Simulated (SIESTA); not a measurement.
## HfS2 under changes of volume

One of the cells (23.157 Å³/atom); the others are scaled copies at fixed shape and fractional positions:

```xyz
3
Lattice="3.6397 0.0000 0.0000 -1.8198 3.1520 0.0000 0.0000 0.0000 6.0556" Properties=species:S:1:pos:R:3 pbc="T T T"
Hf    0.0000    0.0000    0.0000
S     0.0000    2.1014    1.4294
S     1.8198    1.0507    4.6262
```

The cell is a database's computed one.

- Program: SIESTA 5.4.2
- Functional: PBEJsJrLO
- Potentials or basis: PseudoDojo 0.4 standard (PBE files)
- Basis: DZP (energy shift 0.002 Ry)
- Grid cutoff: 800 Ry
- Energy shift: 0.002 Ry
- k mesh: 8 × 8 × 5
- Occupations: fermi-dirac, width 0.05 eV
- Spin: no spin polarisation

```csv
volume (Å³/atom),energy over the lowest point (meV/atom),pressure (GPa),gap on the mesh (eV),largest force (eV/Å)
21.768,32.28,7.4,0.91,1.210
22.231,?,?,?,?
22.694,4.20,2.5,0.98,0.604
23.157,0.00,0.4,1.01,0.333
23.620,1.50,-1.4,1.02,0.081
24.084,8.15,-3.1,1.04,0.155
24.547,19.41,-4.6,1.06,0.372
```

Problem. What does the run at 22.231 Å³/atom give?

Solution. Energy over the lowest point 14.72 meV/atom; pressure 4.8 GPa; gap on the mesh 0.95 eV; largest force 0.896 eV/Å.

Worked out: A Birch-Murnaghan fit of order 3 (a polynomial in V^(-2/3)) to the other rows has its minimum at 23.26 Å³/atom with B0 = V·E''(V) = 97 GPa and B' = 4.3 at fixed shape and positions, which overstates the stiffness. It gives 14.72 meV/atom at 22.231 Å³/atom, against the run's 14.72, and -dE/dV = 4.8 GPa, against 4.8. A parabola through the other rows of the gap, of slope 1.61 eV per unit of ln V there, gives 0.95 eV, against the run's 0.95.

Energies are extrapolated to zero smearing.

Caveats: semicore shells carry a single zeta, which can move pressures by several GPa and volumes by a few percent; the potentials were made for another functional, which shifts forces and pressure; spin-orbit coupling is left out, which moves the levels of the heavy elements; an odd mesh through Γ misses points on the zone boundary, where band edges often lie; the basis of atomic orbitals isn't converged, which shifts pressures, moduli and gaps.

Run times: 7 timed runs behind this (PBEJsJrLO single point; inputs of 3 atoms) took 52 to 60 s of wall time each (median 56 s), on one thread of Arm Neoverse V1. Launch command of the longest: `siesta HfS2.fdf > HfS2.out 2>&1`. The hosts were shared with other jobs, which can slow a run.
